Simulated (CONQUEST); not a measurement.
The system is P2Ru.

```xyz
6
Lattice="2.8709 0.0000 0.0000 0.0000 5.1169 0.0000 0.0000 0.0000 5.8915" Properties=species:S:1:pos:R:3 pbc="T T T"
Ru    1.4354    2.5585    2.9457
Ru    0.0000    0.0000    0.0000
P     1.4354    1.7310    5.1415
P     1.4354    3.3859    0.7500
P     0.0000    4.2895    3.6957
P     0.0000    0.8274    2.1958
```

Base run:

| Quantity | Value |
| --- | --- |
| Program | CONQUEST 1.3 |
| Functional | PBE |
| Potentials or basis | PseudoDojo NC PBE, SZP, grid cutoff 120 Ha |
| k mesh | 11 × 7 × 6 |
| Occupations | fermi-dirac, width 0.05 eV |
| Spin | no spin polarisation |

Its results: band gap on the k mesh 0.57 eV, indirect (least direct gap 1.05 eV); pressure 11.2 GPa; largest force 0.416 eV/Å.

**Question.** The run is repeated on the same cell with these changes: k mesh from 11 × 7 × 6 to 9 × 5 × 5. What comes out?

**Answer.** Band gap on the k mesh 0.67 eV, indirect (least direct gap 1.03 eV); pressure 11.2 GPa; largest force 0.418 eV/Å.

Caveats: the atomic basis is small; an odd mesh through Γ misses points on the zone boundary, where band edges often lie; the basis of atomic orbitals isn't converged, which shifts pressures, moduli and gaps.

Time and hardware: of two timed runs behind this (PBE single point), the shorter needed 2.6 min of wall time and the longer 4.3 min, on one thread of AMD EPYC (Zen 3). Launch command: `OMP_NUM_THREADS=1 Conquest`. The hosts were shared, so the times are rough.
